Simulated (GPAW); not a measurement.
Runs of GPAW 26.7.0 on ZrO2. It takes space group Fm-3m (No. 225, cubic). The conventional cell has a = 5.090 Å, b = 5.090 Å, c = 5.090 Å, α = 90.00°, β = 90.00°, γ = 90.00°. Zr (site symmetry m-3m) is surrounded by 8 O at 2.20 Å. O (site symmetry -43m) has 4 Zr at 2.20 Å as nearest neighbours. Measurements of this composition are mostly on another form, of space group No. 14.

| level | potentials or basis | cell | eigensolver | optimizer | fmax | max steps | target pressure | gap on the mesh (eV) | pressure (GPa) | relaxed volume (Å³/atom) |
| --- | --- | --- | --- | --- | --- | --- | --- | --- | --- | --- |
| BLYP+D4 | PAW data sets generated in the run's folder for this functional, pw | relaxed | davidson | BFGS | 0.02 eV/Å | 60 | - | 3.48 | 0.1 | - |
| revPBE+D3(BJ) | the program's PAW data sets (release 1.2.1) made for this functional, pw | relaxed | - | BFGS | 0.02 eV/Å | 40 | - | 3.46 | 0.0 | (a) |
| RPBE+D4 | the program's PAW data sets (release 1.2.1) made for this functional, pw | relaxed | - | BFGS | 0.01 eV/Å | 60 | - | 3.46 | 0.0 | 10.92 |
| RPBE+D3(BJ) | the program's PAW data sets (release 1.2.1) made for this functional, pw | relaxed | - | BFGS | 0.02 eV/Å | 100 | - | 3.64 | -0.1 | 10.23 |
| revPBE+D4 | the program's PAW data sets (release 1.2.1) made for this functional, pw | relaxed to 2 GPa | - | FIRE | 0.05 eV/Å | 60 | 2 GPa | 3.48 | 1.3 | - |

Alike in all rows: task relaxation of cell and atoms; no spin polarisation; k mesh 9 × 9 × 9; cutoff (eV) 800; smearing fermi-dirac 0.05 eV.

Question: Fill in the values left out.

Answer: (a) 10.88.

Caveats: the real-space grid changes only in steps as the cell moves; an odd mesh through Γ misses points on the zone boundary, where band edges often lie; the relaxation stopped at its first step, so nothing moved (some runs).

A k mesh can miss the band edges, and the runs leave out spin-orbit coupling on Zr.

Runs at the PBE level aren't shown here.

Wall-clock times with 3 atoms in the input: BLYP+D4 cell relaxation, 33 s; revPBE+D3(BJ) cell relaxation, 59 s; RPBE+D3(BJ) cell relaxation, 81 s; RPBE+D4 cell relaxation, 2.1 min; revPBE+D4 cell relaxation, 2.8 min. They ran on one thread of Arm Neoverse V1 or Arm Neoverse V2. The times give a sense of scale, and aren't a controlled comparison. The hosts were shared, so the times are rough.
